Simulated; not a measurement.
# Ag3Sn: one candidate structure, part 3 of 4

Where does Ag3Sn go from the start given, structure reported for this formula (Pmmn, No. 59)?

DFT PBE, scalar-relativistic, plane waves, PAW. Earlier steps stand in the parts before.

**4. Full relaxation**

File input.yaml:

```yaml
crystal:
  lattice:
    - [4.7567348027, 0.0, 0.0]
    - [0.0, 6.1739087148, 0.0]
    - [0.0, 0.0, 5.2883393223]
  atoms:
    - { symbol: Ag, position: [0.0, 0.7507188486, 0.3373603214] }
    - { symbol: Ag, position: [0.0, 0.2492811514, 0.3373603214] }
    - { symbol: Ag, position: [0.5, 0.2507188486, 0.6626396786] }
    - { symbol: Ag, position: [0.5, 0.7492811514, 0.6626396786] }
    - { symbol: Ag, position: [0.5, 0.0, 0.1774509891] }
    - { symbol: Ag, position: [0.0, 0.5, 0.8225490109] }
    - { symbol: Sn, position: [0.0, 0.0, 0.834012028] }
    - { symbol: Sn, position: [0.5, 0.5, 0.165987972] }
basis:
  ecutwfc: 420
kpoints:
  mp_grid: { grid: [8, 6, 8] }
hamiltonian:
  xc: pbe
scf:
  occupations: { method: gaussian, width: 0.1 }
output:
  forces: true
  stress: true
  eigenvalues: true
relax:
  adjacent_minimum: "off"
  f_tol: 0.01
  max_steps: 80
  cell: { stress_tol: 0.05 }
```

On the command line:

```sh
> dft run input.yaml --threads 1 --pin off --max-ram 2560MiB --backend cpu --events-out ev --progress --plain --runs-dir out
```

What it wrote:

```text
Warning: RAYON_NUM_THREADS=1 ignored (pool sized by the plan → 1); use --threads N
[... 9 set-up lines as earlier in the session ...]
Crystal: 8 atoms, lattice volume = 155.306 Å³
Basis set: ecut = 420 eV, 3015 PW (Γ), exchange–correlation on 64×90×72 points (8 copies of the dense FFT grid, shifted against one another)
Bands: 86, of which v1, the nominal top of the filled ones, is band 71 counted from 1 (70 counted from 0)
[... 1 set-up line as earlier in the session ...]
Space group: Pmmn (ITA 59), of the structure as read, at distance tolerance 5.4e-5 Å
k-points: 100 of 384
[... 8 set-up lines as earlier in the session ...]
SCF iter   1: F=—  HF=-57591.909646 eV  |F-HF|=—  |Δ(HF+E_count)|=         —  Δρ=1.74e-3  dr2=3.36e-3  ethr=1.77e-3  ⟨swp⟩=5.8  Hψ=31436  notcnv=0  defer=170
preconditioner: auto → Kerker (q_TF=auto, 2.688 Å⁻¹)  [metal: Δε(μ)=0.021 eV  Ē_g=13.268 eV  σ=0.100 eV  W_gap=0.12  n_scr=44 (ndim 8)  ℏωp=28.9 eV  f_vac=0.000  D(μ)=2.31/eV (n_scr^D=10)]
SCF iter   2: F=—  HF=-57591.910580 eV  |F-HF|=—  |Δ(HF+E_count)|=   9.34e-4  Δρ=1.04e-3  dr2=1.29e-3  ethr=2.37e-6  ⟨swp⟩=2.2  Hψ=14109  notcnv=0  defer=257
SCF iter   3: F=—  HF=-57591.910819 eV  |F-HF|=—  |Δ(HF+E_count)|=   2.39e-4  Δρ=2.72e-4  dr2=1.49e-4  ethr=9.07e-7  ⟨swp⟩=2.0  Hψ=11440  notcnv=0  defer=257
SCF iter   4: F=—  HF=-57591.910804 eV  |F-HF|=—  |Δ(HF+E_count)|=   1.51e-5  Δρ=8.72e-5  dr2=1.04e-5  ethr=1.05e-7  ⟨swp⟩=2.0  Hψ=11439  notcnv=0  defer=257
SCF iter   5: F=—  HF=-57591.910689 eV  |F-HF|=—  |Δ(HF+E_count)|=   1.14e-4  Δρ=2.35e-5  dr2=1.34e-6  ethr=7.35e-9  ⟨swp⟩=2.8  Hψ=14737  notcnv=0  defer=257
SCF iter   6: F=—  HF=-57591.910689 eV  |F-HF|=—  |Δ(HF+E_count)|=   3.41e-7  Δρ=9.31e-6  dr2=1.88e-7  ethr=9.40e-10  ⟨swp⟩=2.0  Hψ=12444  notcnv=0  defer=257
SCF iter   7: F=-57591.910689 eV  HF=-57591.910689 eV  |F-HF|=4.17e-9  |Δ(HF+E_count)|=   1.23e-8  Δρ=2.26e-6  dr2=1.11e-8  ethr=7.04e-11  ⟨swp⟩=9.5  Hψ=38075  notcnv=0
SCF 1 converged in 7 iterations: F = -57591.910689 eV  dr2 = 1.11e-8
relax step   1: F+E_penalty+E_count = -57591.91068910 eV  Δ(F+E_penalty+E_count) = +0.000e0 eV  max|allowed force component| = 3.932e-2 eV/Å  Δτ_max = 0.0000 Å  P = +0.260 GPa  Ω = 155.306 Å³  (7 SCF iters, dr2 threshold 1.00e-7 eV, accepted)
Crystal: 8 atoms, lattice volume = 155.710 Å³
Basis set: ecut = 420 eV, 3041 PW (Γ), exchange–correlation on 64×90×72 points (8 copies of the dense FFT grid, shifted against one another)
[... 2 set-up lines as earlier in the session ...]
iter 1 solved again at ethr=1.03e-6 eV; its pass at ethr=3.10e-3 eV (dr2=1.46e-3 eV) is discarded
SCF iter   1: F=—  HF=-57591.942705 eV  |F-HF|=—  |Δ(HF+E_count)|=         —  Δρ=1.18e-3  dr2=1.44e-3  ethr=1.03e-6  ⟨swp⟩=2.6  Hψ=42792  notcnv=0
preconditioner: auto → Kerker (q_TF=auto, 2.687 Å⁻¹)  [metal: Δε(μ)=0.027 eV  Ē_g=13.253 eV  σ=0.100 eV  W_gap=0.15  n_scr=44 (ndim 8)  ℏωp=28.9 eV  f_vac=0.000  D(μ)=1.89/eV (n_scr^D=6)]
SCF iter   2: F=—  HF=-57591.942620 eV  |F-HF|=—  |Δ(HF+E_count)|=   8.54e-5  Δρ=7.21e-4  dr2=5.63e-4  ethr=1.02e-6  ⟨swp⟩=1.0  Hψ=8600  notcnv=0
SCF iter   3: F=—  HF=-57591.942439 eV  |F-HF|=—  |Δ(HF+E_count)|=   1.81e-4  Δρ=1.60e-4  dr2=4.14e-5  ethr=3.97e-7  ⟨swp⟩=2.0  Hψ=11793  notcnv=0
SCF iter   4: F=—  HF=-57591.942438 eV  |F-HF|=—  |Δ(HF+E_count)|=   4.51e-7  Δρ=6.13e-5  dr2=8.09e-6  ethr=2.92e-8  ⟨swp⟩=2.2  Hψ=12448  notcnv=0
SCF iter   5: F=-57591.942437 eV  HF=-57591.942437 eV  |F-HF|=1.92e-7  |Δ(HF+E_count)|=   1.36e-6  Δρ=1.86e-5  dr2=4.34e-7  ethr=5.63e-10  ⟨swp⟩=4.0  Hψ=34154  notcnv=0
SCF 2 converged in 5 iterations: F = -57591.942437 eV  dr2 = 4.34e-7
relax step   2: F+E_penalty+E_count = -57591.94243676 eV  Δ(F+E_penalty+E_count) = -3.175e-2 eV  max|allowed force component| = 1.231e-2 eV/Å  Δτ_max = 0.0132 Å  P = -0.145 GPa  Ω = 155.710 Å³  energy of the carried Pulay correction = -1.467e-4 eV  (5 SCF iters, dr2 threshold 8.00e-7 eV, accepted)
Crystal: 8 atoms, lattice volume = 154.052 Å³
Basis set: ecut = 420 eV, 2989 PW (Γ), exchange–correlation on 64×90×72 points (8 copies of the dense FFT grid, shifted against one another)
iter 1 solved again at ethr=2.54e-6 eV; its pass at ethr=3.10e-3 eV (dr2=3.61e-3 eV) is discarded
SCF iter   1: F=—  HF=-57591.943726 eV  |F-HF|=—  |Δ(HF+E_count)|=         —  Δρ=1.30e-3  dr2=2.89e-3  ethr=2.54e-6  ⟨swp⟩=2.1  Hψ=40091  notcnv=0
preconditioner: auto → Kerker (q_TF=auto, 2.692 Å⁻¹)  [metal: Δε(μ)=0.074 eV  Ē_g=13.318 eV  σ=0.100 eV  W_gap=0.36  n_scr=44 (ndim 8)  ℏωp=29.0 eV  f_vac=0.000  D(μ)=1.69/eV (n_scr^D=6)]
SCF iter   2: F=—  HF=-57591.943152 eV  |F-HF|=—  |Δ(HF+E_count)|=   5.74e-4  Δρ=6.14e-4  dr2=5.77e-4  ethr=2.03e-6  ⟨swp⟩=2.7  Hψ=11927  notcnv=0
SCF iter   3: F=—  HF=-57591.942865 eV  |F-HF|=—  |Δ(HF+E_count)|=   2.87e-4  Δρ=2.52e-4  dr2=9.99e-5  ethr=4.06e-7  ⟨swp⟩=1.2  Hψ=9163  notcnv=0
SCF iter   4: F=—  HF=-57591.942863 eV  |F-HF|=—  |Δ(HF+E_count)|=   2.53e-6  Δρ=5.35e-5  dr2=4.33e-6  ethr=7.03e-8  ⟨swp⟩=2.2  Hψ=12129  notcnv=0
SCF iter   5: F=-57591.942862 eV  HF=-57591.942862 eV  |F-HF|=2.21e-7  |Δ(HF+E_count)|=   5.59e-7  Δρ=1.74e-5  dr2=4.05e-7  ethr=5.28e-10  ⟨swp⟩=6.3  Hψ=34173  notcnv=0
SCF 3 converged in 5 iterations: F = -57591.942862 eV  dr2 = 4.05e-7
relax step   3: F+E_penalty+E_count = -57591.94286181 eV  Δ(F+E_penalty+E_count) = -4.251e-4 eV  max|allowed force component| = 3.251e-2 eV/Å  Δτ_max = 0.0073 Å  P = +0.676 GPa  Ω = 154.052 Å³  energy of the carried Pulay correction = +4.583e-4 eV  (5 SCF iters, dr2 threshold 7.50e-7 eV, rejected (line search))
Crystal: 8 atoms, lattice volume = 155.530 Å³
Basis set: ecut = 420 eV, 3013 PW (Γ), exchange–correlation on 64×90×72 points (8 copies of the dense FFT grid, shifted against one another)
iter 1 solved again at ethr=1.42e-6 eV; its pass at ethr=3.10e-3 eV (dr2=2.01e-3 eV) is discarded
SCF iter   1: F=—  HF=-57591.946678 eV  |F-HF|=—  |Δ(HF+E_count)|=         —  Δρ=9.97e-4  dr2=1.93e-3  ethr=1.42e-6  ⟨swp⟩=2.0  Hψ=38969  notcnv=0
preconditioner: auto → Kerker (q_TF=auto, 2.687 Å⁻¹)  [metal: Δε(μ)=0.066 eV  Ē_g=13.269 eV  σ=0.100 eV  W_gap=0.35  n_scr=44 (ndim 8)  ℏωp=28.9 eV  f_vac=0.000  D(μ)=1.75/eV (n_scr^D=6)]
SCF iter   2: F=—  HF=-57591.946244 eV  |F-HF|=—  |Δ(HF+E_count)|=   4.35e-4  Δρ=4.15e-4  dr2=3.07e-4  ethr=1.36e-6  ⟨swp⟩=2.4  Hψ=11507  notcnv=0
SCF iter   3: F=—  HF=-57591.946188 eV  |F-HF|=—  |Δ(HF+E_count)|=   5.57e-5  Δρ=1.86e-4  dr2=5.10e-5  ethr=2.16e-7  ⟨swp⟩=1.6  Hψ=9766  notcnv=0
SCF iter   4: F=—  HF=-57591.945996 eV  |F-HF|=—  |Δ(HF+E_count)|=   1.92e-4  Δρ=3.15e-5  dr2=1.34e-6  ethr=3.59e-8  ⟨swp⟩=2.4  Hψ=13419  notcnv=0
SCF iter   5: F=—  HF=-57591.945983 eV  |F-HF|=—  |Δ(HF+E_count)|=   1.35e-5  Δρ=8.16e-6  dr2=1.16e-7  ethr=9.41e-10  ⟨swp⟩=2.1  Hψ=12516  notcnv=0
SCF iter   6: F=—  HF=-57591.945983 eV  |F-HF|=—  |Δ(HF+E_count)|=   1.02e-8  Δρ=2.09e-6  dr2=7.40e-9  ethr=8.18e-11  ⟨swp⟩=2.0  Hψ=13302  notcnv=0
SCF iter   7: F=—  HF=-57591.945983 eV  |F-HF|=—  |Δ(HF+E_count)|=   1.70e-9  Δρ=8.68e-7  dr2=1.19e-9  ethr=5.21e-12  ⟨swp⟩=2.0  Hψ=13272  notcnv=0
SCF iter   8: F=—  HF=-57591.945983 eV  |F-HF|=—  |Δ(HF+E_count)|=  2.91e-11  Δρ=2.63e-7  dr2=1.14e-10  ethr=1.00e-12  ⟨swp⟩=2.0  Hψ=11809  notcnv=0
SCF iter   9: F=-57591.945983 eV  HF=-57591.945983 eV  |F-HF|=1.46e-11  |Δ(HF+E_count)|=    0.00e0  Δρ=1.39e-7  dr2=2.59e-11  ethr=1.00e-12  ⟨swp⟩=4.0  Hψ=26996  notcnv=0
SCF 4 converged in 9 iterations: F = -57591.945983 eV  dr2 = 2.59e-11
relax step   4: F+E_penalty+E_count = -57591.94598298 eV  Δ(F+E_penalty+E_count) = -3.546e-3 eV  max|allowed force component| = 8.405e-4 eV/Å  Δτ_max = 0.0033 Å  P = -0.085 GPa  Ω = 155.530 Å³  energy of the carried Pulay correction = -8.149e-5 eV  (9 SCF iters, accepted)
Crystal: 8 atoms, lattice volume = 155.345 Å³
iter 1 solved again at ethr=2.93e-8 eV; its pass at ethr=3.10e-3 eV (dr2=4.16e-5 eV) is discarded
SCF iter   1: F=—  HF=-57591.946373 eV  |F-HF|=—  |Δ(HF+E_count)|=         —  Δρ=1.33e-4  dr2=3.27e-5  ethr=2.93e-8  ⟨swp⟩=3.0  Hψ=34134  notcnv=0
preconditioner: auto → Kerker (q_TF=auto, 2.688 Å⁻¹)  [metal: Δε(μ)=0.070 eV  Ē_g=13.269 eV  σ=0.100 eV  W_gap=0.37  n_scr=44 (ndim 8)  ℏωp=28.9 eV  f_vac=0.000  D(μ)=1.74/eV (n_scr^D=6)]
SCF iter   2: F=—  HF=-57591.946172 eV  |F-HF|=—  |Δ(HF+E_count)|=   2.01e-4  Δρ=6.02e-5  dr2=5.94e-6  ethr=2.30e-8  ⟨swp⟩=2.4  Hψ=11673  notcnv=0
SCF iter   3: F=—  HF=-57591.946171 eV  |F-HF|=—  |Δ(HF+E_count)|=   8.49e-7  Δρ=2.63e-5  dr2=1.16e-6  ethr=4.18e-9  ⟨swp⟩=1.1  Hψ=8735  notcnv=0
SCF iter   4: F=—  HF=-57591.946171 eV  |F-HF|=—  |Δ(HF+E_count)|=   5.78e-8  Δρ=5.45e-6  dr2=4.87e-8  ethr=8.15e-10  ⟨swp⟩=2.4  Hψ=11952  notcnv=0
SCF iter   5: F=-57591.946171 eV  HF=-57591.946171 eV  |F-HF|=2.72e-9  |Δ(HF+E_count)|=   4.55e-9  Δρ=1.78e-6  dr2=4.44e-9  ethr=3.36e-11  ⟨swp⟩=5.4  Hψ=30551  notcnv=0
SCF 5 converged in 5 iterations: F = -57591.946171 eV  dr2 = 4.44e-9
relax step   5: F+E_penalty+E_count = -57591.94617069 eV  Δ(F+E_penalty+E_count) = -1.877e-4 eV  max|allowed force component| = 3.112e-4 eV/Å  Δτ_max = 0.0003 Å  P = +0.005 GPa  Ω = 155.345 Å³  energy of the carried Pulay correction = -1.432e-5 eV  (5 SCF iters, dr2 threshold 4.78e-8 eV, accepted)
Basis set: ecut = 420 eV, 3013 PW (Γ), exchange–correlation on 72×90×72 points (8 copies of the dense FFT grid, shifted against one another)
[... 1 set-up line as earlier in the session ...]
iter 1 solved again at ethr=3.20e-8 eV; its pass at ethr=3.10e-3 eV (dr2=4.54e-5 eV) is discarded
SCF iter   1: F=—  HF=-57591.946111 eV  |F-HF|=—  |Δ(HF+E_count)|=         —  Δρ=7.20e-5  dr2=1.11e-6  ethr=3.20e-8  ⟨swp⟩=3.7  Hψ=53773  notcnv=0
preconditioner: auto → Kerker (q_TF=auto, 2.688 Å⁻¹)  [metal: Δε(μ)=0.070 eV  Ē_g=13.270 eV  σ=0.100 eV  W_gap=0.37  n_scr=44 (ndim 8)  ℏωp=28.9 eV  f_vac=0.000  D(μ)=1.74/eV (n_scr^D=6)]
SCF iter   2: F=—  HF=-57591.946112 eV  |F-HF|=—  |Δ(HF+E_count)|=   1.38e-6  Δρ=3.74e-5  dr2=2.93e-7  ethr=7.85e-10  ⟨swp⟩=2.4  Hψ=14068  notcnv=0
SCF iter   3: F=—  HF=-57591.946115 eV  |F-HF|=—  |Δ(HF+E_count)|=   2.07e-6  Δρ=1.39e-6  dr2=9.27e-10  ethr=2.06e-10  ⟨swp⟩=2.1  Hψ=14982  notcnv=0
SCF iter   4: F=—  HF=-57591.946115 eV  |F-HF|=—  |Δ(HF+E_count)|=   1.94e-9  Δρ=4.63e-7  dr2=2.57e-10  ethr=1.00e-12  ⟨swp⟩=7.1  Hψ=38772  notcnv=0
SCF iter   5: F=-57591.946115 eV  HF=-57591.946115 eV  |F-HF|=1.46e-11  |Δ(HF+E_count)|=  7.28e-12  Δρ=1.33e-7  dr2=2.80e-11  ethr=1.00e-12  ⟨swp⟩=4.0  Hψ=26945  notcnv=0
SCF 6 converged in 5 iterations: F = -57591.946115 eV  dr2 = 2.80e-11
relax step   6: F+E_penalty+E_count = -57591.94611452 eV  Δ(F+E_penalty+E_count) = +5.618e-5 eV  max|allowed force component| = 3.039e-4 eV/Å  Δτ_max = 0.0000 Å  P = +0.003 GPa  Ω = 155.345 Å³  stress off target by 4.42e-3 GPa  SCF on the basis re-selected at this cell (its energy is not comparable with the rows above)  (5 SCF iters)
basis re-selected at this cell: Δ(F+E_penalty+E_count) = +5.618e-5 eV, ΔP = -0.002 GPa vs the last step (what re-selecting the basis moved, of the pressure what is left beyond the Pulay correction that the steps carried, after the strain that the cell walked since its last selection, with what the two solves' SCF thresholds leave and, on support functions, any second-order correction that the steps lacked; it is no measure of the basis error at this ecutwfc). The dense FFT grid was sized anew with the basis: this SCF ran on 36×45×36 points, the steps before it on 32×45×36, so part of this shift can come from that change (see relax.cell in the input reference). This SCF's stress stands 4.42e-3 GPa from its target on what of the cell is left free (relax.cell.stress_tol is 5.00e-2 GPa) and its largest allowed force component is 3.04e-4 eV/Å (relax.f_tol is 1.00e-2 eV/Å): within both
SCF converged after 5 iterations
Free energy (F): -57591.946115 eV
Harris-Foulkes:  -57591.946115 eV  (|F-HF|=1.46e-11)
Internal energy: -57591.937399 eV  (E = F + TS)
E sigma→0 (E₀):  -57591.941757 eV
Entropy (-TS):   -0.008716 eV (-1.089 meV/atom)
Fermi energy:    15.418798 eV
--- Per-component energies (eV) ---
  E_band       = -1692.362037
  E_kinetic    = 3535.045388
  E_local      = -15849.207619  (includes V_loc(G=0)·N_el)
  E_nonlocal   = 416.191427
  E_hartree    = 7494.434736
  E_xc         = -1873.097167
  E_vxc        = -1600.108152  (∫ρ·V_xc dr)
  E_paw        = -31687.096334  (= ΣΔE_a)
  E_vpaw       = -3183.154301  (= ΣTr[D̂ρ^β])
  E_aug_tail   = 0.001855  (compensation charges beyond the density's cutoff)
  E_ewald      = -19628.209685
  E_smearing   = -0.008716  (= −TS)
  E_closure    = -0.000000  (closes the sum)
  Σ components = -57591.946115   (vs F -57591.946115, Δ=0.00e0)
--- Forces (eV/Å), atoms counted from 1 ---
  atom   1  Ag    -0.00000000    -0.00000855     0.00030391
  atom   2  Ag     0.00000000     0.00000855     0.00030391
  atom   3  Ag     0.00000000    -0.00000855    -0.00030391
  atom   4  Ag     0.00000000     0.00000855    -0.00030391
  atom   5  Ag     0.00000000     0.00000000     0.00000439
  atom   6  Ag     0.00000000     0.00000000    -0.00000439
  atom   7  Sn     0.00000000     0.00000000    -0.00004326
  atom   8  Sn     0.00000000     0.00000000     0.00004326
  max |Σ_I F_I| component: 3.47e-18 eV/Å
--- Stress (GPa, compression-positive) ---
        0.004416       0.000000       0.000000
        0.000000       0.001739       0.000000
        0.000000       0.000000       0.002858
  P = ⅓ Tr σ = 0.0030 GPa (0.030 kbar)
--- Band table (eV; the first three rows and the last of 100) ---
  k-point 0: bands = ["-76.8142", "-76.8094", "-76.8088", "-76.8059", "-76.8045", "-76.8026", "-40.3312", "-40.3226", "-40.3128", "-40.3102", "-40.3040", "-40.3018", "-40.3012", "-40.3009", "-40.2944", "-40.2943", "-40.2858", "-40.2734", "-40.2703", "-40.2601", "-40.2557", "-40.2483", "-40.2472", "-40.2454", "-6.0906", "-6.0854", "-6.0843", "-6.0841", "-6.0838", "-6.0821", "-6.0814", "-6.0774", "-6.0772", "-6.0705", "5.6678", "7.3552", "9.4901", "9.5991", "9.6511", "9.6564", "9.6691", "9.8397", "9.9035", "9.9351", "10.0780", "10.2775", "10.3138", "10.3491", "10.5151", "10.5396", "10.5900", "10.6887", "10.7640", "10.9148", "10.9790", "11.1122", "11.1682", "11.1911", "11.3482", "11.4511", "11.5131", "11.5976", "11.6005", "11.8564", "11.8697", "11.9279", "13.1279", "13.2746", "13.2899", "14.3605", "15.7465", "15.9438", "16.8837", "17.5865", "17.6910", "18.9397", "18.9990", "19.7272", "19.7884", "20.3513", "20.5485", "21.7893", "22.5009", "23.3829", "23.7864", "23.8609"]
  k-point 1: bands = ["-76.8141", "-76.8094", "-76.8089", "-76.8059", "-76.8045", "-76.8027", "-40.3309", "-40.3223", "-40.3130", "-40.3102", "-40.3058", "-40.3043", "-40.3004", "-40.2980", "-40.2955", "-40.2938", "-40.2831", "-40.2734", "-40.2707", "-40.2598", "-40.2566", "-40.2484", "-40.2483", "-40.2453", "-6.0903", "-6.0855", "-6.0846", "-6.0843", "-6.0835", "-6.0821", "-6.0814", "-6.0776", "-6.0774", "-6.0705", "5.7440", "7.3438", "9.3910", "9.5356", "9.6219", "9.6425", "9.7925", "9.8146", "9.8419", "10.0007", "10.0672", "10.3681", "10.3686", "10.3807", "10.4895", "10.5705", "10.5986", "10.7200", "10.7425", "10.8779", "11.0074", "11.0891", "11.1564", "11.1873", "11.2937", "11.3405", "11.4465", "11.6108", "11.6422", "11.8485", "11.8850", "11.9232", "12.6261", "13.2849", "13.3968", "15.0965", "15.5219", "16.1597", "16.4484", "17.5991", "17.6348", "18.9161", "18.9440", "19.8656", "20.0074", "20.2078", "20.3220", "22.6304", "22.8354", "23.2170", "23.3464", "23.5528"]
  k-point 2: bands = ["-76.8137", "-76.8094", "-76.8091", "-76.8059", "-76.8044", "-76.8029", "-40.3302", "-40.3213", "-40.3135", "-40.3101", "-40.3094", "-40.3051", "-40.3031", "-40.2969", "-40.2921", "-40.2908", "-40.2795", "-40.2734", "-40.2714", "-40.2592", "-40.2590", "-40.2515", "-40.2483", "-40.2450", "-6.0895", "-6.0857", "-6.0849", "-6.0847", "-6.0831", "-6.0819", "-6.0814", "-6.0786", "-6.0774", "-6.0704", "5.9597", "7.2867", "9.2433", "9.4464", "9.5793", "9.6464", "9.7921", "9.8321", "9.9547", "9.9691", "10.0467", "10.3681", "10.4055", "10.4681", "10.5497", "10.6067", "10.6142", "10.7002", "10.7702", "10.7786", "11.0030", "11.0837", "11.1113", "11.1252", "11.1764", "11.3186", "11.3379", "11.6387", "11.6480", "11.7126", "11.9042", "11.9217", "12.3398", "13.2868", "14.0231", "14.5930", "15.6545", "16.0969", "17.0401", "17.2522", "17.5307", "18.8128", "18.9185", "19.2759", "20.0841", "20.8814", "21.4887", "21.5381", "22.5964", "23.0623", "23.5103", "24.0403"]
  k-point 99: bands = ["-76.8092", "-76.8092", "-76.8090", "-76.8090", "-76.8044", "-76.8044", "-40.3267", "-40.3267", "-40.3109", "-40.3109", "-40.3001", "-40.3001", "-40.2966", "-40.2966", "-40.2858", "-40.2858", "-40.2773", "-40.2773", "-40.2735", "-40.2735", "-40.2549", "-40.2549", "-40.2543", "-40.2543", "-6.0837", "-6.0837", "-6.0834", "-6.0834", "-6.0819", "-6.0819", "-6.0791", "-6.0791", "-6.0761", "-6.0761", "7.3259", "7.3259", "9.3686", "9.3686", "9.7060", "9.7060", "9.8254", "9.8254", "10.0851", "10.0851", "10.2015", "10.2015", "10.4498", "10.4498", "10.5758", "10.5758", "10.6752", "10.6752", "10.7891", "10.7891", "10.8380", "10.8380", "11.0684", "11.0684", "11.0829", "11.0829", "11.6431", "11.6431", "11.6975", "11.6975", "11.8547", "11.8547", "12.4777", "12.4777", "12.6538", "12.6538", "12.6697", "12.6697", "19.8539", "19.8539", "19.9602", "19.9602", "21.0446", "21.0446", "21.7349", "21.7349", "23.2250", "23.2250", "23.5630", "23.5630", "23.8140", "23.8140"]
--- Relaxed structure (5 steps of the walk, 4 accepted, 1 SCFs on fresh bases) ---
  F+E_penalty+E_count = -57591.94611452 eV   max|allowed force component| = 3.039e-4 eV/Å   (the final SCF, on the basis selected at the relaxed cell)
  cell:  # Å, volume = 155.3454 Å³
    - [4.886901307465302, 0.0, 0.0]
    - [0.0, 6.041231018126904, 0.0]
    - [0.0, 0.0, 5.261861775020409]
  atoms:
    - { symbol: Ag, position: [1.383883827382667e-37, 0.7489950854783648, 0.33704787671452463] }
    - { symbol: Ag, position: [1.383883827382667e-37, 0.2510049145216351, 0.33704787671452463] }
    - { symbol: Ag, position: [0.5, 0.24899508547836488, 0.6629521232854754] }
    - { symbol: Ag, position: [0.5, 0.751004914521635, 0.6629521232854754] }
    - { symbol: Ag, position: [0.5, -2.1951291770124318e-21, 0.17428540923110322] }
    - { symbol: Ag, position: [-4.942442240652382e-37, 0.5, 0.8257145907688968] }
    - { symbol: Sn, position: [2.965465344391429e-37, -2.1951291770124318e-21, 0.8331305985931617] }
    - { symbol: Sn, position: [0.5, 0.5, 0.16686940140683815] }
```

Wall time 8.5 min (1 thread of Arm Neoverse V1, shared host); peak memory 1 GiB.

Relaxation path:

```csv
step,energy from step 1 (eV/cell),largest force component (eV/Å),pressure (GPa),volume (Å³)
1,0.0000,0.0393,0.26,155.31
2,-0.0317,0.0123,-0.14,155.71
3,-0.0322,0.0325,0.68,154.05
4,-0.0353,0.0008,-0.08,155.53
5,-0.0355,0.0003,0.01,155.35
6,-0.0354,0.0003,0.00,155.35
```

Step 1 is the start. Step 6 repeats the geometry before it on a plane-wave basis chosen anew for that cell, so its energy need not be comparable with the rows above. Step 3 was tried and not accepted.

|  | before | after | change |
| --- | --- | --- | --- |
| a (Å) | 4.757 | 4.887 | +2.7 % |
| b (Å) | 6.174 | 6.041 | -2.1 % |
| c (Å) | 5.288 | 5.262 | -0.5 % |
| volume (Å³/atom) | 19.41 | 19.42 | 0.0 % |
| shortest distance (Å) | 2.935 | 2.979 | +1.5 % |
| space group (0.01 Å) | Pmmn | Pmmn | same |

The run keeps the 8 symmetry operations of the start, so it could not have lowered the symmetry.

(Part 3 of 4 ends here.)
